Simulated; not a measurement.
**KNbO3: Nb vacancy**

Level of theory: DFT PBE, scalar-relativistic, plane waves, PAW. (420 eV cutoff, 2×2×2 k-mesh, Gaussian smearing of 0.01 eV, collinear spin)

Host crystal, relaxed:

```yaml
crystal:
  lattice:
    - [3.99308, 0.00000, 0.00000]
    - [0.00000, 3.99308, 0.00000]
    - [0.00000, 0.00000, 4.22059]
  atoms:
    - { symbol: K, position: [0.50000, 0.50000, 0.50650] }
    - { symbol: Nb, position: [0.00000, 0.00000, 0.02429] }
    - { symbol: O, position: [0.50000, 0.00000, 0.97260] }
    - { symbol: O, position: [0.00000, 0.50000, 0.97260] }
    - { symbol: O, position: [0.00000, 0.00000, 0.45881] }
```

Supercell of 40 atoms, rows in host cell vectors: 0 0 -2; 2 0 -1; 0 -2 -1. Atoms relax at the host's cell, keeping the symmetry that the supercell leaves at the site. The cell is small, so energies carry finite-size errors of tenths of an eV. The host's Kohn–Sham gap is 1.59 eV. Atoms are taken from and returned to the elements' standard states.

Defect: Nb vacancy set at (0.000, 0.000, 0.024) of the host cell. Before relaxation its nearest neighbours are 1 O at 1.83 Å, 4 O at 2.01 Å.

```json
{"charge": "0", "E_f at the valence band top (eV)": "16.57", "moment (μB)": "5.00", "largest move (Å)": "0.18", "atoms near the site": "1 O at 1.98 Å, 4 O at 2.17 Å, 1 O at 2.53 Å"}
```

Timing: 5 of the runs behind this took 4.4 s to 4.6 min of wall time each (median 4.8 s), on 1 to 4 threads of Arm Neoverse V1 or Intel Xeon 6975P-C (Granite Rapids), where recorded. For example: PBE single point (40 atoms), 4.4 s on 4 threads; PBE relaxation (39 atoms), 4.6 min on 4 threads. This isn't a like-for-like benchmark. Some machines were shared, so the times are rough. The program was a development build.
